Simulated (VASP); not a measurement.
SnP:

```
Sn P
1.0
    -1.92034    1.92034    3.03504
     1.92034   -1.92034    3.03504
     1.92034    1.92034   -3.03504
Sn P
1 1
Direct
  0.00061 0.00061 0.00000
  0.57139 0.57139 0.00000
```

The cell comes from a database or a generator and needn't be the stable form of this composition.

Base run:

| Quantity | Value |
| --- | --- |
| Program | VASP 6.6.1 |
| Functional | LDA |
| Potentials or basis | VASP PAW LDA potentials, release 64 (Sn_d_GW, P_GW) |
| Cutoff | 550 eV |
| k mesh | 10 × 10 × 10 |
| Occupations | gaussian, width 0.02 eV |
| Spin | no spin polarisation |

Its results: band gap on the k mesh none (metal or under the smearing width); pressure -2.7 GPa; largest force 0.056 eV/Å.

**Question.** The run is repeated on the same cell with these changes: further incar settings from ALGO = Fast; EDIFF = 1e-06; NBANDS = 16 to ALGO = Fast; EDIFF = 1.00e-06. What comes out?

**Answer.** Band gap on the k mesh none (metal or under the smearing width); pressure -3.1 GPa; largest force 0.057 eV/Å.

Cost: of two timed runs behind this (LDA single point; inputs of 2 atoms), the shorter took 3 min of wall time and the longer 4.4 min, on one MPI rank of Intel Xeon Platinum 8488C (Sapphire Rapids). Launch command of the longer: `mpirun -np 1 vasp_std > vasp.out`. The hosts were shared, so the times are rough.
